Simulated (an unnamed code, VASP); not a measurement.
ZrS: VASP beside the unnamed code

```
Zr S
1.0
     0.00000    2.61325    2.61325
     2.61325    0.00000    2.61325
     2.61325    2.61325    0.00000
Zr S
1 1
Direct
  0.00000 0.00000 0.00000
  0.50000 0.50000 0.50000
```

Alike in both runs: functional PBE; k mesh 8 × 8 × 8; occupations fermi-dirac, width 0.02 eV; no spin polarisation.

The unnamed code relaxed the structure, and its values are those at the end. VASP's run is a single point on that final structure, the one shown.

|  | VASP | unnamed code |
| --- | --- | --- |
| version | VASP 6.6.1 | unnamed code |
| potentials or method | VASP PAW PBE potentials, release 64 (Zr_sv, S) | PAW with the unnamed code's default frozen-core files, scalar-relativistic |
| plane-wave cutoff (eV) | 520 | 420 |
| valence electrons in the cell | 18 | 18 |

```tsv
	VASP	unnamed code	unnamed code less VASP
pressure (GPa)	0.0	0.0	-0.01
```

With one functional, cell and mesh, what is left measures potentials, basis and numerics. The unnamed code warned: «gradients_without_spin_orbit».

Cost of the runs:

|  | VASP | unnamed code |
| --- | --- | --- |
| wall time | not given | 3.3 s |
| run on | 1 core | 1 thread |
| processor | AMD EPYC 7R13 (Zen 3) | AMD EPYC 9R45 (Zen 5) |
| launch command | `mpirun -np 1 vasp_std > vasp.out` | `dft run input.yaml --threads 1 --pin off --max-ram 2048MiB --backend cpu --events-out ev --progress --plain --runs-dir out` |

Each time is that of a single run on a shared host, so it is rough. The unnamed code's time covers its whole relaxation, of 4 steps. The unnamed code was a development build.
